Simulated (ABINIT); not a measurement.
GaP:

```
Ga P
1.0
     3.84172    0.00000    0.00000
    -1.92086    3.32703    0.00000
     0.00000    0.00000    6.33293
Ga P
2 2
Direct
  0.33333 0.66667 0.00005
  0.66667 0.33333 0.50005
  0.33333 0.66667 0.37395
  0.66667 0.33333 0.87395
```

Measurements of this composition are mostly on another form, of space group No. 216.

Base run:

| Item | Value |
| --- | --- |
| Program | ABINIT 10.8.3 (patched build) |
| Functional | revPBE |
| Potentials or basis | JTH PAW PBE v2.0 |
| Cutoff | 544 eV |
| k mesh | 8 × 8 × 4 |
| Occupations | fermi-dirac, width 0.05 eV |
| Spin | no spin polarisation |

Its results: band gap on the k mesh 1.43 eV, direct; pressure 4.1 GPa.

Task: The run is repeated on the same cell with these changes: functional from revPBE to PBE; k mesh from 8 × 8 × 4 to 10 × 10 × 5. What comes out?

Result: Band gap on the k mesh 1.37 eV, direct; pressure 2.5 GPa.

Several settings changed at once, so the effect can't be laid on one alone.

Caveats: the PAW data sets were made with another functional, which shifts forces and pressure a little (some runs); an odd mesh through Γ misses points on the zone boundary, where band edges often lie (some runs).

Wall time of the runs with 4 atoms in the input: PBE single point, 75 s; revPBE band structure, 1.9 min. They ran on one thread of Arm Neoverse V1. Launch command: `abinit run.abi > log 2>&1`. Each time covers all that its run computed. The hosts were shared with other jobs.
